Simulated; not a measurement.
# Zn (P6_3/mmc): equation of state

How stiff is Zn in PBEsol, and what volume does it want? The cell is scaled to several volumes.

All numbers are computed with an electronic-structure code; they aren't measurements. Logs are shortened: lines on timing, memory, paths and dates and some standing lists are left out, and cuts for length are marked.

## (1) The crystal as given

Symmetry: P6_3/mmc, No. 194, hexagonal system. The conventional cell has a = 2.670 Å, b = 2.670 Å, c = 4.966 Å, α = 90.00°, β = 90.00°, γ = 120.00°. Zn (site symmetry -6m2) has 12 Zn at 2.67 to 2.92 Å as nearest neighbours.

## (2) Equation of state, PBEsol

Potentials or basis: all-electron LAPW, scalar-relativistic.

This step only gathers the single runs of the series.

What came out:

```yaml
Equilibrium_volume: "14.24 Å³/atom (rough: see the caveat)"
Bulk_modulus_at_fixed_shape_and_positions: 92 GPa (rough)
```

Energy against volume, from the lowest point:
```tsv
volume (Å³/atom)	energy (meV/atom)
14.410	0.00
14.716	3.76
15.023	10.59
15.330	20.13
15.636	32.01
15.943	45.95
16.249	61.67
```

Caveat: the minimum lies near or beyond the end of the volumes run; the cell was scaled at fixed shape and fractional positions, which overstates the stiffness of a crystal with free parameters, most of all of layers and chains.

Cost: a run of the PBEsol equation of state behind this (2 atoms in its input) needed 98 s on one thread of Intel Xeon Platinum 8375C (Ice Lake). The host was shared, and the program was a development build.
